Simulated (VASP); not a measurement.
Here is a VASP 6.6.1 calculation.

Contents of INCAR:

```
PREC = Accurate ; ENCUT = 600
EDIFF = 1E-6 ; ISMEAR = 0
SIGMA = 0.05 ; LREAL = False
LASPH = True ; NELM = 80
ALGO = Normal ; ISIF = 3
LWAVE = False ; LCHARG = False
METAGGA = RSCAN ; LMIXTAU = True
IBRION = 2 ; NSW = 40
EDIFFG = -0.005
```

File KPOINTS:

```
regular mesh
0
Gamma
  9 9 5
```

The input POSCAR:

```
BAs
1.0
    3.3909340058      0.0000000000      0.0000000000
   -1.6954670029      2.9366349916      0.0000000000
    0.0000000000      0.0000000000      5.6095460000
As B
2 2
Direct
    0.6666666667      0.3333333333      0.5003230000
    0.3333333333      0.6666666667      0.0003230000
    0.6666666667      0.3333333333      0.8746760000
    0.3333333333      0.6666666667      0.3746760000
```

Potentials or basis: VASP PAW PBE potentials, release 64 (As, B).

Launch:

```bash
$ cat potpaw_PBE.64/As/POTCAR potpaw_PBE.64/B/POTCAR > POTCAR
$ mpirun -np 1 vasp_std > vasp.out
```

Estimate the space group after relaxing (to 0.05 Å).

P6_3mc (No. 186).

What does it give for the band gap on the k mesh?

1.38 eV, indirect (least direct gap 2.44 eV).

Final structure:
```
As B
1.0
     3.36543    0.00000    0.00000
    -1.68271    2.91455    0.00000
     0.00000    0.00000    5.57557
As B
2 2
Direct
  0.66667 0.33333 0.50043
  0.33333 0.66667 0.00043
  0.66667 0.33333 0.87457
  0.33333 0.66667 0.37457
```

Caveat: an odd mesh through Γ misses points on the zone boundary, where band edges often lie.

Run time: the rSCAN cell relaxation behind this (4 atoms in its input) took 5.4 min on one MPI rank of AMD EPYC 9R45 (Zen 5). The host was shared, so the time is rough.
